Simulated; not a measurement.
## SnS

Computed with an electronic-structure code (plane waves, PAW, 420 eV cutoff): PBE, scalar-relativistic, no spin polarisation, Γ-centred 10×10×8 mesh, 0.05 eV Gaussian smearing; PAW files: the program's generated set soft_2.

```cif
data_structure
_symmetry_space_group_name_H-M 'Cmcm'
_symmetry_Int_Tables_number 63
_cell_length_a 4.1183
_cell_length_b 11.8203
_cell_length_c 4.1188
_cell_angle_alpha 90.000
_cell_angle_beta 90.000
_cell_angle_gamma 90.000
_cell_volume 200.50
loop_
_atom_site_label
_atom_site_type_symbol
_atom_site_symmetry_multiplicity
_atom_site_Wyckoff_symbol
_atom_site_fract_x
_atom_site_fract_y
_atom_site_fract_z
_atom_site_occupancy
Sn1 Sn 4 c 0.50000 0.62832 0.25000 1
S1 S 4 c 0.50000 0.84828 0.25000 1
```

The chain of runs began from a measured cell (COD), expanded in volume. Of that entry: the cell was measured well above room temperature. The relaxation kept the space group but changed the cell's proportions, one axis by 3 % at equal volume, so the results may not describe the measured structure.

The cell above was scaled in volume, and shape and atoms were relaxed at each volume within its symmetry. Energies are counted from the cell above.

Cell and atoms are those of this level's equilibrium.

```csv
V (Å³/atom),ΔE (meV/atom),P (GPa),gap on the mesh (eV)
24.06,3.6,1.23,0.27
24.56,0.8,0.55,0.33
25.06,0.0,0.00,0.39
25.56,0.6,-0.42,0.44
26.07,2.3,-0.70,0.48
```

Problem. Can a bulk modulus be trusted from these points?

Solution. No. The energies are smooth (scatter 0.00 meV/atom), but the fit's B0′ of 13.1 is out of the usual range: the curve is too flat or too lopsided over this range, as for soft or weakly bound crystals, and a third-order form can't fix it.

Wall times with 4 atoms in the input, where recorded: PBE fixed-volume relaxation (4 runs), 28 to 33 s each; PBE single point, 34 s. They ran on 4 threads of Arm Neoverse V2. Launch command: `dft run input.yaml --threads 4 --pin off --max-ram 7168MiB --backend cpu --events-out ev --progress --plain --runs-dir out`. This isn't a like-for-like benchmark. The hosts were shared with other jobs. The program was a development build.
